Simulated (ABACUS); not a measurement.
The system is I.

```
I
1.0
     4.56978    0.00000    0.00000
     3.34520    2.98369    0.00000
     1.22458    0.23778    2.97420
I
1
Direct
  0.00000 0.00000 0.00000
```

| Quantity | Value |
| --- | --- |
| Program | ABACUS 3.10.1 |
| Task | relaxation of cell and atoms |
| Functional | PBE |
| Potentials or basis | SG15 ONCV 1.2 PBE |
| Cutoff | 966 eV |
| Density cutoff | 3864 eV |
| Basis | plane waves |
| k mesh | 7 × 7 × 7 |
| Occupations | fermi-dirac, width 0.05 eV |
| Spin | no spin polarisation |

At the start: pressure 0.6 GPa; volume 40.55 Å³/atom.

How do energy, volume and symmetry change on relaxing?

Over 13 steps the energy falls by 13.7 meV/atom and the volume is 49.02 Å³/atom (+20.9 %); space group Fmmm (No. 69, to 0.05 Å).

The path:
| step | energy change (eV) | largest force (eV/Å) | pressure (GPa) | volume (Å³) |
| --- | --- | --- | --- | --- |
| 1 | 0.0000 | 0.0000 | 0.63 | 40.55 |
| 2 | -0.0011 | 0.0000 | 0.49 | 40.83 |
| 3 | -0.0048 | 0.0000 | -0.14 | 42.38 |
| 4 | -0.0061 | 0.0000 | -0.25 | 42.99 |
| 5 | -0.0094 | 0.0000 | -0.31 | 44.54 |
| 6 | -0.0113 | 0.0000 | -0.16 | 45.58 |
| 7 | -0.0120 | 0.0000 | 0.01 | 46.21 |
| 8 | -0.0121 | 0.0000 | 0.06 | 46.49 |
| 9 | -0.0124 | 0.0000 | 0.11 | 47.00 |
| 10 | -0.0130 | 0.0000 | 0.16 | 48.08 |
| 11 | -0.0134 | 0.0000 | 0.15 | 49.35 |
| 12 | -0.0136 | 0.0000 | 0.07 | 49.15 |
| 13 | -0.0137 | 0.0000 | 0.00 | 49.02 |

Final structure:
```
CELL_PARAMETERS angstrom
5.21826 0.27148 -0.29405
3.99716 3.27480 -0.26810
1.22110 0.26521 2.99171
ATOMIC_POSITIONS crystal
I 0.00000 0.00000 0.00000
```

Caveat: the volume moved by over 15 %; an odd number of electrons without spin polarisation forces a metal; a magnetic or distorted state may lie lower.

Cost: the PBE cell relaxation behind this took 5.8 min of wall time on 4 MPI ranks of Intel Xeon Platinum 8375C (Ice Lake). The host was shared with other jobs, which can slow a run.
